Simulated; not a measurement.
Method: DFT PBE, scalar-relativistic, plane waves, PAW. Settings: cutoff 420 eV, Γ-centred meshes spaced at most about 0.3 Å⁻¹ (2π included), Gaussian smearing. No spin polarisation.

Temperature and zero-point effects are left out.

Two relaxed structures of PbBrF:

1.

Space group Immm (No. 71). a = 4.590 Å, b = 8.236 Å, c = 8.956 Å, α = 90.00°, β = 90.00°, γ = 90.00°
| atom | site | symmetry | x | y | z |
| --- | --- | --- | --- | --- | --- |
| Pb | 4j | mm2 | 0.5000 | 0.0000 | 0.7345 |
| Br | 4g | m2m | 0.5000 | 0.7473 | 0.5000 |
| F | 4i | mm2 | 0.0000 | 0.0000 | 0.3141 |

2.

Space group P-6m2 (No. 187). a = 4.280 Å, b = 4.280 Å, c = 4.560 Å, α = 90.00°, β = 90.00°, γ = 120.00°
| atom | site | symmetry | x | y | z |
| --- | --- | --- | --- | --- | --- |
| Pb | 1b | -6m2 | 0.0000 | 0.0000 | 0.5000 |
| Br | 1c | -6m2 | 0.3333 | 0.6667 | 0.0000 |
| F | 1f | -6m2 | 0.6667 | 0.3333 | 0.5000 |

Question: Which is lower in energy, and by how much?

Answer: Cell 2 is lower, by 88 meV/atom. Cell 1 has space group Immm (No. 71), 28.2 Å³/atom and a gap of 2.93 eV on its mesh; cell 2 has space group P-6m2 (No. 187), 24.1 Å³/atom and a gap of 2.82 eV. Counting Br or F atoms around Pb (for each partner element, those within 1.25 times its shortest distance or 1.15 times the sum of covalent radii, where it is the nearest in units of that sum or under 1.3; the shortest distance is added where it is long for a bond), cell 1 has Pb 4 and cell 2 has Pb 9 from 2.5 Å. Both come from invented guesses. The lowest form computed isn't among them: it has space group P4/nmm (No. 129), 24.2 Å³/atom, is reached from a cell as deposited in COD and lies 63 meV/atom below the best shown.

No dispersion correction is applied, so the spacing and binding between layers, chains or molecules are poorly described (Immm), and this can change margins and order among such cells. These runs have no spin–orbit coupling, which can matter for Pb. Kohn–Sham gaps at this level usually fall short of measured ones. The missing spin–orbit coupling can work the other way here. Cells relaxed within their symmetry can be saddle points. Some types were kept out of the candidates beforehand, so the set may lack a known form.
